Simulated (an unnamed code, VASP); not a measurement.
# CdWO4 in two plane-wave programs, part 2 of 2

Aim: how closely do two programs agree when they are given the same cell, functional and k mesh? The structure shown comes from an earlier run, which isn't shown and may have moved the atoms alone.

VASP 6.6.1 and the unnamed code.

So far: Starting point; the unnamed code: elastic constants, LDA.

### Step 3. VASP: elastic constants, LDA

Level of this step: LDA, no spin polarisation; plane waves and PAW (Cd, W, O) (VASP).

The same cell, functional (in two slightly different forms), mesh and smearing now go to VASP, with its own data sets.

Lines of VASP's logs that name or quote its potential files are left out.

Input file INCAR:

```
SYSTEM = CdWO4
PREC = Accurate
ENCUT = 600
EDIFF = 1E-08
NELM = 120
ISMEAR = 0
SIGMA = 0.02
LREAL = .FALSE.
ALGO = Normal
GGA = CA
NBANDS = 54
LASPH = .TRUE.
LORBIT = 11
LWAVE = .FALSE.
LCHARG = .FALSE.
ISIF = 3
IBRION = 6
NFREE = 2
POTIM = 0.015
NSW = 1
GGA_COMPAT = .FALSE.
EFERMI = MIDGAP
```

Input file POSCAR:

```
CdWO4
1.0
    4.8213649127      0.0000000000      0.0075754013
    0.0000000000      5.9544282220      0.0000000000
   -0.1176372421      0.0000000000      4.9938600536
Cd W O
2 2 8
Direct
    0.5000000000      0.6838915696      0.2500000000
    0.5000000000      0.3161084304      0.7500000000
    0.0000000000      0.1764178569      0.2500000000
    0.0000000000      0.8235821431      0.7500000000
    0.2034234916      0.0999990733      0.9424741499
    0.7965765084      0.0999990733      0.5575258501
    0.7965765084      0.9000009267      0.0575258501
    0.2034234916      0.9000009267      0.4424741499
    0.2350809054      0.3722144564      0.4000969587
    0.7649190946      0.3722144564      0.0999030413
    0.7649190946      0.6277855436      0.5999030413
    0.2350809054      0.6277855436      0.9000969587
```

Input file KPOINTS:

```
Automatic mesh
0
Gamma
1 1 1
0 0 0
```

PAW data sets: Cd, W and O (LDA family, release 64).

Run with:

```
$ mpirun -np 2 vasp_std
```

Numbers of over 12 decimals in the logs are rounded to 6 here.

The program printed:

```text
[banner, memory and clock lines left out]
running    2 mpi-ranks, on    1 nodes
 distrk:  each k-point on    2 cores,    1 groups
 distr:  one band on    1 cores,    2 groups

 POSCAR found type information on POSCAR CdW O
 POSCAR found :  3 types and      12 ions
 LDA part: xc-table for (Slater(with rela. corr.)+CA(PZ))
 , standard interpolation
 POSCAR, INCAR and KPOINTS ok, starting setup
 FFT: planning ... GRIDC
 FFT: planning ... GRID_SOFT
 FFT: planning ... GRID
 WAVECAR not read
 entering main loop
       N       E                     dE             d eps       ncg     rms          rms(c)
DAV:   1     0.742549978363E+03    0.74255E+03   -0.49561E+04   108   0.172E+03
DAV:   2    -0.458321981719E+02   -0.78838E+03   -0.74938E+03   114   0.427E+02
DAV:   3    -0.118283624308E+03   -0.72451E+02   -0.71540E+02   128   0.135E+02
DAV:   4    -0.119537723744E+03   -0.12541E+01   -0.12507E+01   120   0.192E+01
DAV:   5    -0.119553791605E+03   -0.16068E-01   -0.16057E-01   128   0.197E+00    0.786E+01
DAV:   6    -0.101192924799E+03    0.18361E+02   -0.89484E+01   144   0.609E+01    0.220E+01
DAV:   7    -0.100088478192E+03    0.11044E+01   -0.13930E+01   136   0.236E+01    0.274E+01
DAV:   8    -0.993311073301E+02    0.75737E+00   -0.11783E+00   136   0.884E+00    0.121E+00
DAV:   9    -0.993300998804E+02    0.10074E-02   -0.18693E-01   120   0.267E+00    0.678E-01
DAV:  10    -0.993307037678E+02   -0.60389E-03   -0.24072E-02   128   0.907E-01    0.386E-01
DAV:  11    -0.993302781877E+02    0.42558E-03   -0.28019E-03   152   0.357E-01    0.281E-01
DAV:  12    -0.993303031850E+02   -0.24997E-04   -0.90181E-04   120   0.196E-01    0.115E-01
DAV:  13    -0.993302722011E+02    0.30984E-04   -0.14540E-04   128   0.862E-02    0.378E-02
DAV:  14    -0.993302738170E+02   -0.16160E-05   -0.37328E-05   120   0.304E-02    0.143E-02
DAV:  15    -0.993302732209E+02    0.59615E-06   -0.20210E-06   128   0.943E-03    0.862E-03
DAV:  16    -0.993302730655E+02    0.15541E-06   -0.13294E-06   144   0.852E-03    0.279E-03
DAV:  17    -0.993302730636E+02    0.19054E-08   -0.94769E-08   120   0.179E-03
   1 F= -.99330273E+02 E0= -.99330273E+02  d E =0.000000E+00
[... from here on, the cycles between the ionic steps are left out ...]
   2 F= -.99327676E+02 E0= -.99327676E+02  d E =0.000000E+00
   3 F= -.99270274E+02 E0= -.99270274E+02  d E =0.000000E+00
  30 F= -.99326445E+02 E0= -.99326445E+02  d E =0.000000E+00
  31 F= -.99329976E+02 E0= -.99329976E+02  d E =0.000000E+00
  32 F= -.99329741E+02 E0= -.99329741E+02  d E =0.000000E+00
  33 F= -.99326507E+02 E0= -.99326507E+02  d E =0.000000E+00
  34 F= -.99330780E+02 E0= -.99330780E+02  d E =0.000000E+00
  35 F= -.99325448E+02 E0= -.99325448E+02  d E =0.000000E+00
  36 F= -.99329453E+02 E0= -.99329453E+02  d E =0.000000E+00
 Finite differences progress:
  Degree of freedom:  18/ 18
  Displacement:        1/  2
  Total:              35/ 36
 bond charge predicted
       N       E                     dE             d eps       ncg     rms          rms(c)
DAV:   1    -0.993252850736E+02    0.41684E-02   -0.49259E+00   108   0.106E+01    0.466E-01
DAV:   2    -0.993286536458E+02   -0.33686E-02   -0.48427E-02   128   0.118E+00    0.553E-01
DAV:   3    -0.993282633112E+02    0.39033E-03   -0.11280E-03   128   0.203E-01    0.392E-01
DAV:   4    -0.993279512408E+02    0.31207E-03   -0.22091E-03   120   0.283E-01    0.129E-01
DAV:   5    -0.993279225024E+02    0.28738E-04   -0.34698E-04   128   0.126E-01    0.483E-02
DAV:   6    -0.993279113169E+02    0.11186E-04   -0.95459E-05   120   0.483E-02    0.253E-02
DAV:   7    -0.993279096071E+02    0.17098E-05   -0.72567E-06   136   0.206E-02    0.116E-02
DAV:   8    -0.993279086390E+02    0.96812E-06   -0.28888E-06   128   0.109E-02    0.565E-03
DAV:   9    -0.993279086092E+02    0.29763E-07   -0.11721E-06   120   0.552E-03    0.390E-03
DAV:  10    -0.993279085924E+02    0.16787E-07   -0.46324E-08   128   0.154E-03    0.216E-03
DAV:  11    -0.993279085887E+02    0.37198E-08   -0.11323E-08    54   0.774E-04
  37 F= -.99327909E+02 E0= -.99327909E+02  d E =0.000000E+00
 Finite differences progress:
  Degree of freedom:  18/ 18
  Displacement:        2/  2
  Total:              36/ 36
```

Hardware: 2 MPI ranks of Intel Xeon 6975P-C (Granite Rapids), shared host.

OUTCAR, selected parts (step 3):

```text
ion  position               nearest neighbor table
   1  0.500  0.684  0.250-   7 2.16   8 2.16  11 2.17  12 2.17   9 2.38  10 2.38   2 3.32   2 3.32
                             4 3.53   4 3.53   4 3.61   4 3.61
   2  0.500  0.316  0.750-   5 2.16   6 2.16   9 2.17  10 2.17  11 2.38  12 2.38   1 3.32   1 3.32
                             3 3.53   3 3.53   3 3.61   3 3.61
   3  0.000  0.176  0.250-   9 1.78  10 1.78   5 1.90   6 1.90   7 2.13   8 2.13   4 3.26   4 3.26
                             2 3.53   2 3.53   2 3.61   2 3.61
   4  0.000  0.824  0.750-  11 1.78  12 1.78   7 1.90   8 1.90   5 2.13   6 2.13   3 3.26   3 3.26
                             1 3.53   1 3.53   1 3.61   1 3.61
   5  0.203  0.100  0.942-   3 1.90   4 2.13   2 2.16
   6  0.797  0.100  0.558-   3 1.90   4 2.13   2 2.16
   7  0.797  0.900  0.058-   4 1.90   3 2.13   1 2.16
   8  0.203  0.900  0.442-   4 1.90   3 2.13   1 2.16
   9  0.235  0.372  0.400-   3 1.78   2 2.17   1 2.38
  10  0.765  0.372  0.100-   3 1.78   2 2.17   1 2.38
  11  0.765  0.628  0.600-   4 1.78   1 2.17   2 2.38
  12  0.235  0.628  0.900-   4 1.78   1 2.17   2 2.38

  LATTYP: Found a simple monoclinic cell.
 ALAT       =     4.8213708640
 B/A-ratio  =     1.2350073019
 C/A-ratio  =     1.0360633015
 COS(beta)  =    -0.0219790359

 Subroutine GETGRP returns: Found  4 space group operations
 (whereof  2 operations were pure point group operations)

The static configuration has the point symmetry S_2 .
 The point group associated with its full space group is C_2h.

 Found      1 irreducible k-points:

   k-points           NKPTS =      1   k-points in BZ     NKDIM =      1   number of bands    NBANDS=     54

   dimension x,y,z NGX =    40 NGY =   48 NGZ =   40
   dimension x,y,z NGXF=    80 NGYF=   96 NGZF=   80

   ENCUT  =  600.0 eV  44.10 Ry    6.64 a.u.   9.63 11.89  9.98*2*pi/ulx,y,z

   NELECT =      84.0000    total number of electrons

 k-points in reciprocal lattice and weights: Automatic mesh
   0.00000000  0.00000000  0.00000000       1.000

 average (electrostatic) potential at core
       1 -37.9704       2 -37.9782       3 -44.4938       4 -44.5079       5 -73.0409
       6 -73.0436       7 -73.0401       8 -73.0488       9 -73.5481      10 -73.5098
      11 -73.5237      12 -73.5254

 E-fermi :   3.1531

 k-point     1 :       0.0000    0.0000    0.0000
  band No.  band energies     occupation
    ...
     38       0.6376      2.00000
     39       0.8321      2.00000
     40       1.1607      2.00000
     41       1.1692      2.00000
     42       1.3843      2.00000
     43       4.9220      0.00000
     44       5.4329      0.00000
     45       5.5001      0.00000
     46       5.6570      0.00000
     47       5.9691      0.00000
    ...

  Total        2.0434566      1.6462757      2.2799797      0.1586217      0.1408997      0.1413048
  in kB       22.8356557     18.3971541     25.4788044      1.7726000      1.5745558      1.5790832
  external PRESSURE =      22.2372048 kB  Pullay stress =       0.0000000 kB

  energy-cutoff  :      600.00
  volume of cell :      143.37
      direct lattice vectors                 reciprocal lattice vectors
     4.821364913  0.000000000  0.007575401     0.207402469  0.000000000  0.004885650
     0.000000000  5.954428222  0.000000000     0.000000000  0.167942238  0.000000000
    -0.117637242  0.000000000  4.993860054    -0.000314618  0.000000000  0.200238489

 POSITION                                       TOTAL-FORCE (eV/Angst)
 -----------------------------------------------------------------------------------
      2.38127      4.07218      1.25225         0.009957     -0.011131     -0.009242
      2.32245      1.88224      3.74918        -0.030371      0.033385     -0.038881
     -0.02941      1.05047      1.24847        -0.119674     -0.277506     -0.119976
     -0.08823      4.90396      3.74540        -0.011523      0.178956      0.007606
      0.86991      0.59544      4.70813         0.084559     -0.085707     -0.151828
      3.77500      0.59544      2.79024        -0.076228     -0.064899      0.134429
      3.83382      5.35899      0.29331        -0.077251      0.059986      0.103039
      0.92873      5.35899      2.21119         0.089067      0.076033     -0.110486
      1.08634      2.21632      1.98481         0.257788      0.280590      0.262208
      3.67620      2.21632      0.50470        -0.126823      0.179702     -0.063767
      3.61738      3.73810      3.00163        -0.111728     -0.182781     -0.050835
      1.02753      3.73810      4.49674         0.112226     -0.186629      0.037734
 -----------------------------------------------------------------------------------
    total drift:                                0.000011     -0.000142     -0.000035

  FREE ENERGIE OF THE ION-ELECTRON SYSTEM (eV)
  ---------------------------------------------------
  free  energy   TOTEN  =       -99.3279085887 eV

[...]
-0.088228  4.903961  3.745395     0.000000    0.132452    0.000000
      0.869909  0.595437  4.708125     0.096550    0.071284   -0.038255
      3.775000  0.595437  2.790240    -0.096550    0.071284    0.038255
      3.833819  5.358991  0.293310    -0.096550   -0.071284    0.038255
      0.928727  5.358991  2.211195     0.096550   -0.071284   -0.038255
      1.086345  2.216324  1.999809     0.316076    0.294021    0.197266
      3.676202  2.216324  0.504696    -0.316076    0.294021   -0.197266
      3.617383  3.738104  3.001626    -0.316076   -0.294021   -0.197266
      1.027526  3.738104  4.496739     0.316076   -0.294021    0.197266

   2 f  =   26.445566 THz   166.162391 2PiTHz  882.129128 cm-1   109.370024 meV
             X         Y         Z           dx          dy          dz
      2.381273  4.072183  1.252253     0.000000    0.003040    0.000000
      2.322455  1.882245  3.749183     0.000000    0.003040   -0.000000
     -0.029409  1.050467  1.248465     0.000000    0.073190   -0.000000
     -0.088228  4.903961  3.745395     0.000000    0.073190    0.000000
      0.869909  0.595437  4.708125    -0.073902    0.122637    0.228789
      3.775000  0.595437  2.790240     0.073902    0.122637   -0.228789
      3.833819  5.358991  0.293310    -0.073902    0.122637    0.228789
      0.928727  5.358991  2.211195     0.073902    0.122637   -0.228789
      1.086345  2.216324  1.999809    -0.273167   -0.250720   -0.192331
      3.676202  2.216324  0.504696     0.273167   -0.250720    0.192331
      3.617383  3.738104  3.001626    -0.273167   -0.250720   -0.192331
      1.027526  3.738104  4.496739     0.273167   -0.250720    0.192331

   3 f  =   23.875094 THz   150.011642 2PiTHz  796.387422 cm-1    98.739412 meV
             X         Y         Z           dx          dy          dz
      2.381273  4.072183  1.252253     0.011578   -0.000000    0.007684
      2.322455  1.882245  3.749183    -0.011578   -0.000000   -0.007684
     -0.029409  1.050467  1.248465    -0.144184    0.000000   -0.145569
     -0.088228  4.903961  3.745395     0.144184   -0.000000    0.145569
      0.869909  0.595437  4.708125    -0.074537   -0.004064    0.082740
      3.775000  0.595437  2.790240    -0.074537    0.004064    0.082740
      3.833819  5.358991  0.293310     0.074537    0.004064   -0.082740
      0.928727  5.358991  2.211195     0.074537   -0.004064   -0.082740
      1.086345  2.216324  1.999809     0.298207    0.282862    0.218076
      3.676202  2.216324  0.504696     0.298207   -0.282862    0.218076
      3.617383  3.738104  3.001626    -0.298207   -0.282862   -0.218076
      1.027526  3.738104  4.496739    -0.298207    0.282862   -0.218076

   4 f  =   23.841282 THz   149.799190 2PiTHz  795.259553 cm-1    98.599574 meV
             X         Y         Z           dx          dy          dz
      2.381273  4.072183  1.252253    -0.000584   -0.000000    0.014185
      2.322455  1.882245  3.749183    -0.000584    0.000000    0.014185
     -0.029409  1.050467  1.248465     0.202513    0.000000    0.085212
     -0.088228  4.903961  3.745395     0.202513   -0.000000    0.085212
      0.869909  0.595437  4.708125    -0.046580    0.022477    0.059527
      3.775000  0.595437  2.790240    -0.046580   -0.022477    0.059527
      3.833819  5.358991  0.293310    -0.046580    0.022477    0.059527
      0.928727  5.358991  2.211195    -0.046580   -0.022477    0.059527
      1.086345  2.216324  1.999809    -0.295833   -0.287113   -0.222696
      3.676202  2.216324  0.504696    -0.295833    0.287113   -0.222696
      3.617383  3.738104  3.001626    -0.295833   -0.287113   -0.222696
      1.027526  3.738104  4.496739    -0.295833    0.287113   -0.222696

   5 f  =   22.036965 THz   138.462335 2PiTHz  735.074030 cm-1    91.137523 meV
             X         Y         Z           dx          dy          dz
      2.381273  4.072183  1.252253     0.000000    0.011719   -0.000000
      2.322455  1.882245  3.749183    -0.000000   -0.011719   -0.000000
     -0.029409  1.050467  1.248465    -0.000000    0.124068    0.000000
     -0.088228  4.903961  3.745395     0.000000   -0.124068   -0.000000
      0.869909  0.595437  4.708125     0.335220   -0.020406   -0.347359
      3.775000  0.595437  2.790240    -0.335220   -0.020406    0.347359
      3.833819  5.358991  0.293310    -0.335220    0.020406    0.347359
      0.928727  5.358991  2.211195     0.335220    0.020406   -0.347359
      1.086345  2.216324  1.999809    -0.025019   -0.089925   -0.008697
      3.676202  2.216324  0.504696     0.025019   -0.089925    0.008697
      3.617383  3.738104  3.001626     0.025019    0.089925    0.008697
      1.027526  3.738104  4.496739    -0.025019    0.089925   -0.008697

   6 f  =   20.946218 THz   131.608967 2PiTHz  698.690613 cm-1    86.626557 meV
             X         Y         Z           dx          dy          dz
      2.381273  4.072183  1.252253     0.042427    0.000000   -0.013199
      2.322455  1.882245  3.749183    -0.042427    0.000000    0.013199
     -0.029409  1.050467  1.248465    -0.080877   -0.000000    0.087045
     -0.088228  4.903961  3.745395     0.080877   -0.000000   -0.087045
      0.869909  0.595437  4.708125     0.342715    0.169418   -0.289026
      3.775000  0.595437  2.790240     0.342715   -0.169418   -0.289026
      3.833819  5.358991  0.293310    -0.342715   -0.169418    0.289026
      0.928727  5.358991  2.211195    -0.342715    0.169418    0.289026
      1.086345  2.216324  1.999809     0.069442    0.052284    0.068601
      3.676202  2.216324  0.504696     0.069442   -0.052284    0.068601
      3.617383  3.738104  3.001626    -0.069442   -0.052284   -0.068601
      1.027526  3.738104  4.496739    -0.069442    0.052284   -0.068601

   7 f  =   20.945114 THz   131.602034 2PiTHz  698.653810 cm-1    86.621994 meV
             X         Y         Z           dx          dy          dz
      2.381273  4.072183  1.252253    -0.000000    0.022272    0.000000
      2.322455  1.882245  3.749183     0.000000    0.022272   -0.000000
     -0.029409  1.050467  1.248465     0.000000   -0.155284   -0.000000
     -0.088228  4.903961  3.745395    -0.000000   -0.155284    0.000000
      0.869909  0.595437  4.708125    -0.205681    0.075443    0.360974
      3.775000  0.595437  2.790240     0.205681    0.075443   -0.360974
      3.833819  5.358991  0.293310    -0.205681    0.075443    0.360974
      0.928727  5.358991  2.211195     0.205681    0.075443   -0.360974
      1.086345  2.216324  1.999809     0.159705    0.158298    0.093982
      3.676202  2.216324  0.504696    -0.159705    0.158298   -0.093982
      3.617383  3.738104  3.001626     0.159705    0.158298    0.093982
      1.027526  3.738104  4.496739    -0.159705    0.158298   -0.093982

   8 f  =   17.796612 THz   111.819411 2PiTHz  593.631076 cm-1    73.600840 meV
             X         Y         Z           dx          dy          dz
      2.381273  4.072183  1.252253    -0.009948    0.000000    0.008770
      2.322455  1.882245  3.749183    -0.009948   -0.000000    0.008770
     -0.029409  1.050467  1.248465    -0.136454    0.000000    0.187175
     -0.088228  4.903961  3.745395    -0.136454    0.000000    0.187175
      0.869909  0.595437  4.708125     0.303505   -0.102352   -0.330885
      3.775000  0.595437  2.790240     0.303505    0.102352   -0.330885
      3.833819  5.358991  0.293310     0.303505   -0.102352   -0.330885
      0.928727  5.358991  2.211195     0.303505    0.102352   -0.330885
      1.086345  2.216324  1.999809    -0.059036   -0.086715    0.002023
    [... 421 further lines ...]
      3.617383  3.738104  3.001626     0.119515   -0.000150    0.089178
      1.027526  3.738104  4.496739     0.119515    0.000150    0.089178

 ELASTIC MODULI CONTR FROM IONIC RELAXATION (kBar)
 Direction    XX          YY          ZZ          XY          YZ          ZX
 --------------------------------------------------------------------------------
 XX       -1481.9660   -887.5001   -837.4917      0.0000      0.0000    -43.6699
 YY        -887.5001  -1273.8125   -657.5754      0.0000      0.0000   -367.3886
 ZZ        -837.4917   -657.5754  -1560.8164     -0.0000      0.0000    621.1590
 XY           0.0000      0.0000     -0.0000  -1325.1959   -587.9397      0.0000
 YZ           0.0000      0.0000      0.0000   -587.9397   -866.3748      0.0000
 ZX         -43.6699   -367.3886    621.1590      0.0000      0.0000  -1038.4580
 --------------------------------------------------------------------------------

 TOTAL ELASTIC MODULI (kBar)
 Direction    XX          YY          ZZ          XY          YZ          ZX
 --------------------------------------------------------------------------------
 XX        1605.9607   1047.3156   1357.0233      0.0000      0.0000    208.7373
 YY        1047.3156   2392.8124    890.8956      0.0000      0.0000   -146.8943
 ZZ        1357.0233    890.8956   2650.7123     -0.0000      0.0000    320.4595
 XY           0.0000      0.0000     -0.0000    391.3036   -223.1015      0.0000
 YZ           0.0000      0.0000      0.0000   -223.1015    404.5685      0.0000
 ZX         208.7373   -146.8943    320.4595      0.0000      0.0000    913.6642
 --------------------------------------------------------------------------------

 total charge
# of ion       s       p       d       tot
------------------------------------------
    1        0.322   0.318   9.645  10.285
    2        0.322   0.318   9.645  10.285
    3        0.731   1.096   4.341   6.168
    4        0.731   1.096   4.341   6.168
    5        1.544   3.499   0.000   5.042
    6        1.544   3.499   0.000   5.042
    7        1.544   3.499   0.000   5.042
    8        1.544   3.499   0.000   5.042
    9        1.559   3.453   0.000   5.011
   10        1.559   3.453   0.000   5.011
   11        1.559   3.453   0.000   5.011
   12        1.559   3.453   0.000   5.011
--------------------------------------------------
tot         14.514  30.635  27.972  73.121
```

This run has no spin polarisation, so a moment on W, if there is one, isn't seen. The data set W keeps the semicore shell frozen, which is cheaper and a little less accurate.

Levels, forces or a CONTCAR printed for this step are those of its last displaced cell, not of the structure at rest.

### Step 4. Differences

Known differences besides the potentials themselves: the two LDA forms differ slightly; the data sets hold 116 valence electrons in the unnamed code (on its default PAW (the set named soft_2) files) and 84 in VASP; the cutoff is 420 eV in the unnamed code and 600 eV in VASP; VASP's log shows a relativistic correction to its local exchange, the unnamed code's none; VASP takes each elastic constant from one size of strain, the unnamed code from those that its log lists. Total energies have different zeros and are not compared.

Compared:

```csv
quantity,unnamed code,VASP,difference
C11 (GPa),160.7,160.6,+0.04 %
C22 (GPa),234.3,239.3,-2.09 %
C33 (GPa),261.7,265.1,-1.26 %
C12 (GPa),97.1,104.7,-7.25 %
C13 (GPa),130.8,135.7,-3.63 %
C23 (GPa),86.8,89.1,-2.61 %
C44 (GPa),40.7,40.5,+0.61 %
C55 (GPa),87.0,91.4,-4.76 %
C66 (GPa),35.8,39.1,-8.41 %
```

### Step 5. What came out

```
difference in C66 (elastic constants, LDA) : -8.4 %
```

In words: The difference in C66 is -8.4 % (elastic constants, LDA), beyond the 5 % picked in this series as the mark of a large difference. The data sets hold unlike numbers of valence electrons (116 in the unnamed code and 84 in VASP), so part of the differences may come from the potentials. Such differences can come from data sets, numerical settings and the points named under the comparisons, not from the functional's error against experiment.

[Lines on the potential files, build, host, timing and source positions are cut from VASP's logs without a mark.]

[Logs are printed without paths, hosts, clocks, repeated set-up lines and the standing remarks that a program may print on its own settings, such as how far it seeks lower states.]

[Hosts, paths, dates, database ids (printed as entryN), source tags and the programs' standing remarks are cut or masked in the printed files.]

[VASP runs that did not converge can be left out without a line of their own.]
